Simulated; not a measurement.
A plane-wave DFT run (scalar-relativistic PAW potentials unless the input names others): input and command.

```yaml
crystal:
  lattice:
    - [3.154206188, 0.0, 0.0]
    - [-1.577103094, 2.7316226876, 0.0]
    - [0.0, 0.0, 12.1399089379]
  atoms:
    - { symbol: W, position: [0.3516374718, 0.7032749437, 0.25] }
    - { symbol: W, position: [0.6483625282, 0.2967250563, 0.75] }
    - { symbol: S, position: [0.315246217, 0.6304924341, 0.6202874187] }
    - { symbol: S, position: [0.684753783, 0.3695075659, 0.1202874187] }
    - { symbol: S, position: [0.315246217, 0.6304924341, 0.8797125813] }
    - { symbol: S, position: [0.684753783, 0.3695075659, 0.3797125813] }
basis:
  ecutwfc: 420
kpoints:
  mp_grid: { grid: [12, 12, 4] }
hamiltonian:
  xc: pbe
  dispersion: d3bj
scf:
  occupations: { method: gaussian, width: 0.05 }
  max_iter: 80
output:
  forces: true
  eigenvalues: true
  Stress: true
```

```bash
dft run input.yaml --threads 2 --pin off --max-ram 5120MiB --backend cpu --events-out ev --progress --plain --runs-dir out
```

Problem. What is wrong with this input?

Solution. The program refuses it, because of a misspelt key (the key output.stress typed as Stress). With the key spelt rightly it is accepted.

Abridged log:
```
Error: YAML parse error: error: line 26 column 3: unknown field `Stress`, expected one of write_density, write_potential, write_potential_components, volumetric_format, write_bands, fatbands, populations, hubbard, elf, band_densities, bader, dos, optics, efg, charged_corrections, wannier, polarization, topological_invariants, transmission, current_voltage, crpa, pair_interaction, rpa_energy, embedding, core_levels, xc_energy_on_converged_density, boltztrap, local_orbitals, orbitals, eigenstates, states_by_energy, atomic_orbital_hamiltonian, active_space, given_orbital_levels, support_matrices, ...
  --> <input>:26:3
   |
24 |   forces: true
25 |   eigenvalues: true
26 |   Stress: true
   |   ^ unknown field `Stress`, expected one of write_density, write_potential, write_potential_components, volumetric_format, write_bands, fatbands, populations, hubbard, elf, band_densities, bader, dos, optics, efg, charged_corrections, wannier, polarization, topological_invariants, transmission, current_voltage, crpa, pair_interaction, rpa_energy, embedding, core_levels, xc_energy_on_converged_density, boltztrap, local_orbitals, orbitals, eigenstates, states_by_energy, atomic_orbital_hamiltonian, active_space, given_orbital_levels, support_matrices, forces, stress, cutoff_correction, eigen ...
```